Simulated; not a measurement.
# HfSeS (P3m1): single point with PBE

Aim: the single point of HfSeS with PBE.

Everything below comes from runs of the program. Logs are shortened: lines on timing, memory, paths and dates and some standing lists are left out, and cuts for length are marked.

## Step 1: The crystal as given

The structure is trigonal, space group P3m1 (No. 156). Conventional cell: a = 3.702 Å, b = 3.702 Å, c = 6.283 Å, α = 90.00°, β = 90.00°, γ = 120.00°. Around Hf (site symmetry 3m) lie 3 S at 2.54 Å and 3 Se at 2.67 Å. Se (site symmetry 3m) is surrounded by 3 Hf at 2.67 Å. S (site symmetry 3m) is surrounded by 3 Hf at 2.54 Å.

The cell comes from a database or a generator and needn't be the stable form of this composition.

## Step 2: Single point, PBE

Input file input.yaml:

```yaml
crystal:
  lattice:
    - [3.7020407655, 0.0, 0.0]
    - [-1.8510203828, 3.2060613488, 0.0]
    - [0.0, 0.0, 6.2831612907]
  atoms:
    - { symbol: Hf, position: [0.0, 0.0, 0.98812109] }
    - { symbol: Se, position: [0.3333333333, 0.6666666667, 0.24248426] }
    - { symbol: S, position: [0.6666666667, 0.3333333333, 0.76939465] }
kpoints:
  mp_grid: { grid: [5, 5, 3] }
scf:
  occupations: { method: fermi_dirac, width: 0.03 }
hamiltonian:
  xc: pbe
  pseudopotentials: { kind: all_electron, lapw: { basis_error: 0.002 } }
output:
  forces: true
  stress: true
  eigenvalues: true
```

Potentials or basis: all-electron LAPW, scalar-relativistic.

The run is started by

```console
> dft run input.yaml --threads 2 --pin off --max-ram 6144MiB --backend cpu --events-out ev --progress --plain --runs-dir out
```

Output:

```text
Warning: RAYON_NUM_THREADS=2 ignored (pool sized by the plan → 2); use --threads N
LAPW: plane waves up to 8.189 Å⁻¹, error target 2.0e-3 eV per atom; small_component_spin mean_spin; S in spheres of 1.126 Å, 14 of its electrons in bands, Dirac shells []; Se in spheres of 1.254 Å, 24 of its electrons in bands, Dirac shells []; Hf in spheres of 1.415 Å, 42 of its electrons in bands, Dirac shells [] (how accurate: hamiltonian.pseudopotentials.lapw.basis_error, Limitations)
Engine: dft, x86_64-unknown-linux-gnu
Pseudopotentials: kind: all_electron
Pseudopotential: Hf, LAPW, valence charge 42, lapw/all_electron/scalar/gaussian/Hf, Koelling and Harmon's equation, gaussian nucleus
Pseudopotential: Se, LAPW, valence charge 24, lapw/all_electron/scalar/gaussian/Se, Koelling and Harmon's equation, gaussian nucleus
Pseudopotential: S, LAPW, valence charge 14, lapw/all_electron/scalar/gaussian/S, Koelling and Harmon's equation, gaussian nucleus
Functional definition: PBE
  parameter kappa = 0.804
  parameter beta = 0.06672455060314922
  exchange = pbe_x(kappa = kappa, mu = beta*pi^2/3)
  correlation = pbe_c(beta = beta)
Crystal: 3 atoms, lattice volume = 74.575 Å³
Basis set: ecut = 255.4822397706967 eV, 701 PW (Γ), exchange–correlation at level 2
Bands: 48, of which v1, the nominal top of the filled ones, is band 40 counted from 1 (39 counted from 0)
Symmetry: 6 space group operations
Space group: P3m1 (ITA 156), of the structure as read, at distance tolerance 4.2e-5 Å
k-points: 12 of 75 (time reversal used)
Non-local potential: Hf, projectors of the file, none
Non-local potential: Se, projectors of the file, none
Non-local potential: S, projectors of the file, none
Initial density: superposition of atomic densities (chi_scale 0.1, normalization cell, long waves kept (reshape's long-wave potential 0.22 eV rms))
Initial wavefunctions: plane waves of lowest kinetic energy (no species holds an atomic orbital)
Functional: x = pbe(κ = 0.804, μ = 0.2195149727645171), c = pbe(β = 0.06672455060314922)
iter 1 solved again at ethr=2.58e-3 eV; its pass at ethr=1.00e-1 eV (dr2=2.07e0 eV) is discarded
SCF iter   1: F=—  HF=-487243.624766 eV  |F-HF|=—  |Δ(HF+E_count)|=         —  Δρ=4.22e-2  dr2=2.07e0  ethr=2.58e-3  ⟨swp⟩=2.0  Hψ=3593  notcnv=0
preconditioner: auto → Resta (q_TF=auto, 2.760 Å⁻¹)  ε∞=4.2  [insulator: Δε(μ)=1.639 eV  Ē_g=13.194 eV  σ=0.030 eV  W_gap=1.00  n_scr=22 (ndim 8)  ℏωp=23.6 eV  f_vac=0.213  D(μ)=0.00/eV (n_scr^D=0)  ε∞_Penn≈4.2]
SCF iter   2: F=—  HF=-487242.959159 eV  |F-HF|=—  |Δ(HF+E_count)|=   6.66e-1  Δρ=1.77e-2  dr2=3.78e-1  ethr=2.58e-3  ⟨swp⟩=2.0  Hψ=1776  notcnv=0
SCF iter   3: F=—  HF=-487242.914230 eV  |F-HF|=—  |Δ(HF+E_count)|=   4.49e-2  Δρ=1.13e-2  dr2=1.44e-1  ethr=4.72e-4  ⟨swp⟩=2.2  Hψ=1815  notcnv=0
SCF iter   4: F=—  HF=-487242.903259 eV  |F-HF|=—  |Δ(HF+E_count)|=         —  Δρ=3.87e-3  dr2=1.81e-2  ethr=1.80e-4  ⟨swp⟩=2.0  Hψ=1812  notcnv=0
the basis was enlarged: its passes take 136.0 KiB over the memory plan, 2 of 2 planned eigensolver slots
iter 5 solved again at ethr=2.13e-6 eV; its pass at ethr=2.26e-5 eV (dr2=1.70e-3 eV) is discarded
SCF iter   5: F=—  HF=-487242.895359 eV  |F-HF|=—  |Δ(HF+E_count)|=   7.90e-3  Δρ=1.27e-3  dr2=1.70e-3  ethr=2.13e-6  ⟨swp⟩=2.0  Hψ=2976  notcnv=0
SCF iter   6: F=—  HF=-487242.896779 eV  |F-HF|=—  |Δ(HF+E_count)|=   1.42e-3  Δρ=4.57e-4  dr2=2.32e-4  ethr=2.13e-6  ⟨swp⟩=3.0  Hψ=1793  notcnv=0
SCF iter   7: F=—  HF=-487242.896996 eV  |F-HF|=—  |Δ(HF+E_count)|=   2.16e-4  Δρ=2.26e-4  dr2=5.33e-5  ethr=2.90e-7  ⟨swp⟩=3.0  Hψ=1762  notcnv=0
SCF iter   8: F=—  HF=-487242.897085 eV  |F-HF|=—  |Δ(HF+E_count)|=   8.93e-5  Δρ=8.38e-5  dr2=1.00e-5  ethr=6.67e-8  ⟨swp⟩=3.0  Hψ=1778  notcnv=0
SCF iter   9: F=—  HF=-487242.897110 eV  |F-HF|=—  |Δ(HF+E_count)|=   2.44e-5  Δρ=2.62e-5  dr2=1.16e-6  ethr=1.25e-8  ⟨swp⟩=3.0  Hψ=1798  notcnv=0
SCF iter  10: F=—  HF=-487242.897112 eV  |F-HF|=—  |Δ(HF+E_count)|=   2.51e-6  Δρ=9.75e-6  dr2=1.02e-7  ethr=1.45e-9  ⟨swp⟩=3.0  Hψ=1802  notcnv=0
SCF iter  11: F=-487242.897112 eV  HF=-487242.897112 eV  |F-HF|=9.66e-9  |Δ(HF+E_count)|=   2.50e-7  Δρ=4.52e-6  dr2=2.92e-8  ethr=1.28e-10  ⟨swp⟩=3.0  Hψ=1799  notcnv=0
SCF 1 converged in 11 iterations: F = -487242.897112 eV  dr2 = 2.92e-8
SCF converged after 11 iterations
Free energy (F): -487242.897112 eV
Harris-Foulkes:  -487242.897112 eV  (|F-HF|=9.66e-9)
Internal energy: -487242.897112 eV  (E = F + TS)
E sigma→0 (E₀):  -487242.897112 eV
Entropy (-TS):   -0.000000 eV (-0.000 meV/atom)
Fermi energy:    10.156327 eV
--- Per-component energies (eV) ---
  E_band       = -7111.301813
  E_kinetic    = 535088.251201
  E_xc         = -11509.814898
  E_electrostatic = -1010821.333415  (all electrons and nuclei)
  E_smearing   = -0.000000  (= −TS)
  E_closure    = 0.000000  (closes the sum)
  E_atoms      = -487223.675478  (free atoms, spherical and without spin; not in F)
  Σ components = -487242.897112   (vs F -487242.897112, Δ=0.00e0)
  Basis errors (estimates in eV, not in F): energy 7.5e-4 per atom: plane waves 5.8e-4 (3.4e-4 summed), levels above the bands 1.4e-125, relativity 1.3e-7, radial functions 1.7e-4, core shells 3.8e-8; eigenvalues (radial functions only) 2.9e-6; not estimated: angular momenta, meshes, grids; target (lapw.basis_error) 2.0e-3; muffin-tin radii S 1.126 Å, Se 1.254 Å, Hf 1.415 Å
--- Forces (eV/Å), atoms counted from 1 ---
  atom   1  Hf     0.00000000     0.00000000    -0.06777680
  atom   2  Se     0.00000000     0.00000000     0.28260846
  atom   3  S     -0.00000000    -0.00000000    -0.21483011
  max |Σ_I F_I| component: 1.55e-6 eV/Å
--- Stress (GPa, compression-positive) ---
        1.887728      -0.000000      -0.000000
       -0.000000       1.887728       0.000000
       -0.000000       0.000000       2.348243
  P = ⅓ Tr σ = 2.0412 GPa (20.412 kbar)
--- Band table (eV; the first three rows and the last of 12) ---
  k-point 0: bands = ["-364.2044", "-364.2032", "-364.2032", "-197.1374", "-195.1162", "-192.0859", "-192.0848", "-192.0848", "-192.0580", "-192.0580", "-139.8863", "-139.8836", "-139.8836", "-136.6055", "-136.6055", "-136.6036", "-52.6374", "-36.8297", "-36.8297", "-36.8229", "-36.8229", "-36.8218", "-21.3114", "-21.2141", "-21.2141", "-3.5950", "-2.7540", "-2.6097", "-2.5878", "-2.5878", "-2.5834", "-2.5834", "-2.5717", "-1.9537", "4.9291", "6.7963", "6.7963", "9.4278", "9.7563", "9.7563", "11.3538", "11.3538", "11.9192", "14.4157", "14.8940", "14.8940", "15.2366", "18.9403"]
  k-point 1: bands = ["-364.2044", "-364.2032", "-364.2032", "-197.1374", "-195.1162", "-192.0859", "-192.0848", "-192.0848", "-192.0580", "-192.0580", "-139.8863", "-139.8836", "-139.8836", "-136.6055", "-136.6055", "-136.6036", "-52.6374", "-36.8297", "-36.8297", "-36.8229", "-36.8229", "-36.8218", "-21.3114", "-21.2141", "-21.2141", "-3.4936", "-2.7862", "-2.6097", "-2.5878", "-2.5878", "-2.5834", "-2.5834", "-2.5717", "-2.0953", "5.4858", "6.8121", "6.8121", "8.3026", "9.6930", "9.6930", "11.3370", "11.3370", "12.1335", "15.1033", "15.1033", "15.2109", "15.9140", "18.9044"]
  k-point 2: bands = ["-364.2044", "-364.2032", "-364.2032", "-197.1374", "-195.1162", "-192.0859", "-192.0848", "-192.0848", "-192.0580", "-192.0580", "-139.8863", "-139.8836", "-139.8836", "-136.6055", "-136.6055", "-136.6036", "-52.6357", "-36.8297", "-36.8296", "-36.8229", "-36.8227", "-36.8216", "-21.3004", "-21.2691", "-21.2264", "-3.2235", "-2.7149", "-2.6067", "-2.5878", "-2.5854", "-2.5830", "-2.5779", "-2.5571", "-2.0103", "5.4225", "6.3235", "6.9623", "7.6311", "8.9528", "9.3533", "11.1569", "12.3143", "12.5426", "14.4322", "14.8957", "16.1503", "17.0654", "18.5932"]
  k-point 11: bands = ["-364.2044", "-364.2032", "-364.2032", "-197.1374", "-195.1162", "-192.0859", "-192.0848", "-192.0848", "-192.0580", "-192.0580", "-139.8863", "-139.8836", "-139.8836", "-136.6055", "-136.6055", "-136.6036", "-52.6323", "-36.8296", "-36.8294", "-36.8229", "-36.8225", "-36.8213", "-21.3526", "-21.2844", "-21.2764", "-2.7097", "-2.6311", "-2.6006", "-2.5930", "-2.5923", "-2.5870", "-2.5738", "-2.2355", "-1.9135", "5.0980", "6.0352", "6.6902", "7.3033", "7.6300", "8.1089", "11.5542", "12.8660", "13.1025", "14.7612", "15.7176", "16.7259", "17.0484", "18.2795"]
```

Run time: 8.4 s. Hardware: 2 threads of Intel Xeon Platinum 8488C (Sapphire Rapids), shared host; peak memory 0.38 GiB.

What came out:

* Free energy: -487242.8971 eV
* Pressure: 2.0 GPa
* Largest force: 0.283 eV/Å
* Band gap on the k mesh: 0.83 eV, indirect (least direct gap 1.60 eV)

Forces in eV/Å, atoms in the order of the input:
```
Hf   0.000  0.000 -0.068
Se   0.000  0.000  0.283
S    0.000  0.000 -0.215
```

Caveat: spin-orbit coupling is left out, which moves the levels of the heavy elements; an odd mesh through Γ misses points on the zone boundary, where band edges often lie; this functional lacks dispersion, which binds the layers, so the pressure and a relaxed spacing across them are unreliable. As with any semilocal functional, this PBE gap is likely too small.
